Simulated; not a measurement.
Runs of the program on NbRu. The structure is tetragonal, space group P4/mmm (No. 123). The conventional cell has a = 3.000 Å, b = 3.000 Å, c = 3.380 Å, α = 90.00°, β = 90.00°, γ = 90.00°. Ru (site symmetry 4/mmm) has 8 Nb at 2.71 Å and 4 Ru at 3.00 Å as nearest neighbours. Around Nb (site symmetry 4/mmm) lie 8 Ru at 2.71 Å and 4 Nb at 3.00 Å.

| task | potentials or basis | spin | cell | k mesh | cutoff (eV) | pressure (GPa) |
| --- | --- | --- | --- | --- | --- | --- |
| relaxation of cell and atoms | all-electron LAPW, scalar-relativistic | off | relaxed to 30 GPa | 9 × 9 × 8 | - | 30.0 |
| band structure | all-electron LAPW, scalar-relativistic | off | as given | 7 × 7 × 6 | 256 | 4.6 |
| relaxation of cell and atoms | all-electron LAPW, scalar-relativistic | off | relaxed to 5 GPa | 9 × 9 × 8 | - | 5.0 |
| band structure | all-electron LAPW, relativistic spinors | SOC, no magnetisation | as given | 7 × 7 × 6 | 257 | (a) |
| relaxation of cell and atoms | all-electron LAPW, scalar-relativistic | off | relaxed | 9 × 9 × 8 | - | 0.0 |

Alike in all rows: level PBEsol; smearing fermi-dirac 0.05 eV; basis error allowed 0.001 eV/atom.

Q: Estimate the missing entries.

A: (a) 4.7.

Caveats: the k mesh is thin for a metal, which can move the energy by tens of meV per atom (some runs).

The runs don't all hold the same shells in valence.

Wall-clock times with 2 atoms in the input: PBEsol band structure, 6.7 s; PBEsol cell relaxation (3 runs), 31 to 42 s each; PBEsol band structure with spin-orbit coupling, 57 s. They ran on one thread of AMD EPYC 9R45 (Zen 5). This isn't a like-for-like benchmark. The hosts were shared with other jobs. The program was a development build.
